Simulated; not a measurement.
Method: DFT r2SCAN, scalar-relativistic, plane waves, PAW. Settings: cutoff 500 eV, Γ-centred meshes no coarser than 0.19 Å⁻¹ for metals and 0.3 Å⁻¹ for insulators (2π included), Gaussian smearing.

These are static lattice energies at zero pressure. The comparison covers the computed candidates alone. The k mesh leaves about 4 meV/atom of noise in metals. No run is spin-polarised.

3 distinct structures were compared, and only named types are asked about.

**Question.** Which is lower for ZrB2, the AlB2 or the CaC2 structure, and by how much?

**Answer.** The AlB2 structure, by 1108 meV/atom. It takes 10.3 Å³/atom against 12.8.

Cost: 6 of the runs behind this (r2SCAN cell relaxation; inputs of 3 to 12 atoms) took 41 s to 10 min of wall time each (median 2.1 min), on 1 to 2 threads (processor not recorded). The program was a development build.
